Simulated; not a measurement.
# GaIr: response to uniaxial strain along a

The task here is to estimate one member of a computed series from the others.

Program: an electronic-structure code. Level of theory: DFT r2SCAN, scalar-relativistic, plane waves, PAW. These are calculated values, not measurements.

2 further runs of the same task are left out: 2 set aside as unsound or not needed.

**The system as given**

The structure is cubic, space group Pm-3m (No. 221). Conventional cell: a = 3.026 Å, b = 3.026 Å, c = 3.026 Å, α = 90.00°, β = 90.00°, γ = 90.00°. Around Ga (site symmetry m-3m) lie 8 Ir at 2.62 Å. Ir (site symmetry m-3m) has 8 Ga at 2.62 Å as nearest neighbours.

As a file:

```
CELL_PARAMETERS angstrom
3.02614 0.00000 0.00000
0.00000 3.02614 0.00000
0.00000 0.00000 3.02614
ATOMIC_POSITIONS crystal
Ga 0.00000 0.00000 0.00000
Ir 0.50000 0.50000 0.50000
```

This cell was relaxed beforehand with the same method: volume 13.86 Å³/atom, gap on the mesh none (metal).

The unstrained cell comes from an earlier run at this level (2 atoms, E(σ→0) -15739.8539 eV, gap none (metal)).

Set-up of the first run:

File input.yaml:

```yaml
crystal:
  lattice:
    - [2.995881744, 0.0, 0.0]
    - [0.0, 3.0337085337, 0.0]
    - [0.0, 0.0, 3.0337085337]
  atoms:
    - { symbol: Ga, position: [0.0, 0.0, 0.0] }
    - { symbol: Ir, position: [0.5, 0.5, 0.5] }
basis:
  ecutwfc: 500
kpoints:
  mp_grid: { grid: [14, 14, 14] }
hamiltonian:
  xc: r2scan
scf:
  occupations: { method: gaussian, width: 0.1 }
output:
  forces: true
  stress: true
  eigenvalues: true
relax:
  adjacent_minimum: "off"
  f_tol: 0.008
  max_steps: 40
  cell: { stress_tol: 0.05, fix: [a, angles] }
```

Steps of the session up to this table: At -1.0 %; Strain +1.0 %; Strain -2.0 %; Strain +2.0 %; Strain -3.0 %; The cell strained by +3.0 %.

One of the session's tables, all rows but one given; the rest of the session is left out.

Lengths are those of the vectors of the cell that was run; stresses in GPa:

```
strain (%)  ΔE (meV/atom)  a (Å)  b (Å)  c (Å)
      -3.0           10.2  2.935  3.059  3.059
      -2.0            4.6  2.966  3.048  3.048
      -1.0            1.1  2.996  3.037  3.037
      +0.0            0.0  3.026  3.026  3.026
      +1.0            0.9  3.056  3.014  3.014
      +2.0              ?      ?      ?      ?
      +3.0            2.9  3.117  2.984  2.984
```

**Question.** Estimate the row for strain (%) = +2.0.

Worked estimate for «ΔE (meV/atom)». A straight line through the neighbours (1.0, 0.9) and (3.0, 2.9) gives 0.9 + (2.9 − 0.9) × (2.0 − 1.0) / (3.0 − 1.0) = 1.9; a parabola fitted to 3 rows on both sides gives 1.9.

**Answer.** ΔE (meV/atom): 2.1; a (Å): 3.087; b (Å): 2.999; c (Å): 2.999. In «ΔE (meV/atom)» the line misses by -0.2 and the parabola by -0.2.

ΔE is over the unstrained cell. Stress in GPa, positive in compression, on the Cartesian axes of the input. 

Wall time of the runs with 2 atoms in the input: r2SCAN single point, 8.9 s; r2SCAN cell relaxation (7 runs), 44 s to 2.2 min each. They ran on one thread of Arm Neoverse V2 (where recorded). Each time covers all that its run computed. Some hosts were shared, so the times are rough. The program was a development build.
